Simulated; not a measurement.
YbAs:

```
Yb As
1.0
     0.00000    2.84900    2.84900
     2.84900    0.00000    2.84900
     2.84900    2.84900    0.00000
Yb As
1 1
Cartesian
  0.0000 0.0000 0.0000
  2.8490 2.8490 2.8490
```

Program: an electronic-structure code. Alike in all runs: cell as given; basis error allowed 0.001 eV/atom.

Q: Order these runs on this cell by their pressure, lowest first.
A. level PBE; potentials or basis all-electron LAPW, scalar-relativistic; spin collinear, ferromagnetic start; k mesh 8 × 8 × 8; cutoff (eV) 269; smearing gaussian 0.03 eV
B. level LDA; potentials or basis all-electron LAPW, relativistic spinors; spin non-collinear, ferromagnetic start, SOC; k mesh 6 × 6 × 6; cutoff (eV) 269; smearing fermi-dirac 0.05 eV
C. level PBEsol; potentials or basis all-electron LAPW, scalar-relativistic; spin collinear, ferromagnetic start; k mesh 8 × 8 × 8; cutoff (eV) 269; smearing fermi-dirac 0.05 eV
D. level RPBE; potentials or basis all-electron LAPW, scalar-relativistic; spin collinear, ferromagnetic start; k mesh 8 × 8 × 8; cutoff (eV) 270; smearing fermi-dirac 0.05 eV

A: B (-3.1 GPa), C (0.0 GPa), A (3.6 GPa), D (6.1 GPa).

Caveats: an open f shell can end in a state above the lowest; the starting moments weren't kept (some runs); the k mesh is thin for a metal, which can move the energy by tens of meV per atom (some runs); the magnetic state may not be the lowest (some runs).

Wall time of the runs with 2 atoms in the input: PBE single point, 31 s; PBEsol band structure, 33 s; RPBE band structure, 44 s; LDA band structure with spin-orbit coupling, 4.4 min. They ran on 2 threads of Arm Neoverse V1 or Arm Neoverse V2. The times give a sense of scale, and aren't a controlled comparison. The hosts were shared with other jobs. The program was a development build.
